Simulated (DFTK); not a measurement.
**Sr under changes of volume**

One of the cells (56.319 Å³/atom); the others are scaled copies at fixed shape and fractional positions:

```
Sr
1.0
     0.00000    3.04235    3.04235
     3.04235    0.00000    3.04235
     3.04235    3.04235    0.00000
Sr
1
Direct
  0.00000 0.00000 0.00000
```

- Program: DFTK 0.8.2
- Functional: PBEsol
- Potentials or basis: dojo.nc.sr.pbesol.v0_4_1.standard.upf (PBEsol)
- Cutoff: 1088 eV
- k mesh: 8 × 8 × 8
- Occupations: fermi-dirac, width 0.05 eV
- Spin: no spin polarisation

```tsv
volume (Å³/atom)	energy over the lowest point (meV/atom)	pressure (GPa)
52.940	0.00	-0.3
54.067	?	?
55.193	7.46	-0.7
56.319	13.40	-0.9
57.446	20.62	-1.1
58.572	28.99	-1.2
59.698	38.40	-1.4
```

What does the run at 54.067 Å³/atom give?

Energy over the lowest point 2.94 meV/atom; pressure -0.5 GPa.

Worked out: A Birch-Murnaghan fit of order 3 (a polynomial in V^(-2/3)) to the other rows has its minimum at 51.67 Å³/atom, just outside them, with B0 = V·E''(V) = 12.8 GPa and B' = 3.8. It gives 2.94 meV/atom at 54.067 Å³/atom, against the run's 2.94, and -dE/dV = -0.5 GPa, against -0.5.

Energies are extrapolated to zero smearing.

Caveats: the minimum lies near or beyond the end of the volumes run.

Time and hardware: 7 timed runs behind this (PBEsol single point) needed 58 to 72 s of wall time each (median 64 s), on one thread of AMD EPYC 7R43 (Zen 3). Launch command: `julia --threads=1 run.jl`. The hosts were shared, so the times are rough.
